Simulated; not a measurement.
The system is InBi.

```
Bi In
1.0
     4.95890    0.00000    0.00000
     0.00000    4.95890    0.00000
     0.00000    0.00000    4.83960
Bi In
2 2
Direct
  0.50000 0.00000 0.60820
  0.00000 0.50000 0.39180
  0.50000 0.50000 0.00000
  0.00000 0.00000 0.00000
```

```yaml
Program: an electronic-structure code
Task: relaxation of cell and atoms
Functional: revPBE
Dispersion: D4
Potentials_or_basis: built-in PAW
Cutoff: "420 eV (not typed: the program's choice for these potentials)"
k_mesh: 6 × 6 × 6
Occupations: fermi-dirac, width 0.05 eV
Spin: no spin polarisation
```

At the start: volume 29.75 Å³/atom.

**Question.** How do energy, volume and symmetry change on relaxing?

**Answer.** It ends after 5 steps and the volume is 29.31 Å³/atom (-1.5 %); space group P4/nmm (No. 129, to 0.05 Å).

Step by step:
```
step  energy change (eV)  largest force (eV/Å)  volume (Å³)
   1              0.0000                0.1383       119.01
   2             -0.0083                0.0058       117.69
   3             -0.0089                0.0088       117.38
   4             -0.0094                0.0010       117.23
   5             -0.0089                0.0010       117.23
```

Final structure:
```
Bi In
1.0
     4.94847    0.00000    0.00000
     0.00000    4.94847    0.00000
     0.00000    0.00000    4.78744
Bi In
2 2
Direct
  0.50000 0.00000 0.59488
  0.00000 0.50000 0.40512
  0.50000 0.50000 0.00000
  0.00000 0.00000 0.00000
```

Caveat: the plane-wave basis is chosen anew once the cell has moved, so the energies of steps on either side of that aren't comparable; the PAW data sets come from PBE, with cores solved anew for the run's functional, which leaves a small shift of forces and pressure.

Timing: the revPBE+D4 cell relaxation behind this (4 atoms in its input) took 22 s (wall time) on 2 threads of Arm Neoverse V1, with a peak memory of 0.47 GiB. The command was `dft run input.yaml --threads 2 --pin off --max-ram 5632MiB --backend cpu --events-out ev --progress --plain --runs-dir out`. The host was shared with other jobs. The program was a development build.
